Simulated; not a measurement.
CuNiAu:

```
Au Cu Ni
1.0
     2.74582    0.00000    0.00000
    -1.37291    2.37795    0.00000
     0.00000    0.00000    6.34098
Au Cu Ni
1 1 1
Direct
  0.33333 0.66667 0.99786
  0.00000 0.00000 0.35092
  0.66667 0.33333 0.65122
```

The cell comes from a database or a generator and needn't be the stable form of this composition.

Base run:

* Program: an electronic-structure code
* Functional: PBE
* Potentials or basis: all-electron LAPW, scalar-relativistic
* Cutoff: 292 eV
* Density cutoff: 1167 eV
* Basis error allowed: 0.002 eV/atom
* k mesh: 11 × 11 × 4
* Occupations: fermi-dirac, width 0.05 eV
* Spin: collinear spin, ferromagnetic start
* Starting moments: [0.0, 0.6, 1.0] μB

Its results: pressure 1.1 GPa; net moment 0.00 μB per cell; largest force 0.032 eV/Å.

Question: After a change of settings the same cell gave: pressure -12.6 GPa; net moment 0.00 μB per cell; largest force 0.052 eV/Å. Which change was it?
A. functional from PBE to PBEsol; basis error allowed from 0.002 eV/atom to 0.001 eV/atom
B. functional from PBE to PBEsol
C. functional from PBE to LDA

Answer: C.

LDA binds more tightly than PBE, so the same cell stands under less pressure.

Not every run made on this cell is shown here.

Wall time of the runs with 3 atoms in the input: LDA band structure, 20 s; PBEsol band structure, 21 s; PBE band structure, 21 s; PBEsol single point, 86 s. They ran on 4 threads of AMD EPYC 9R45 (Zen 5) or Arm Neoverse V1. Each time covers all that its run computed. The hosts were shared, and the program was a development build.
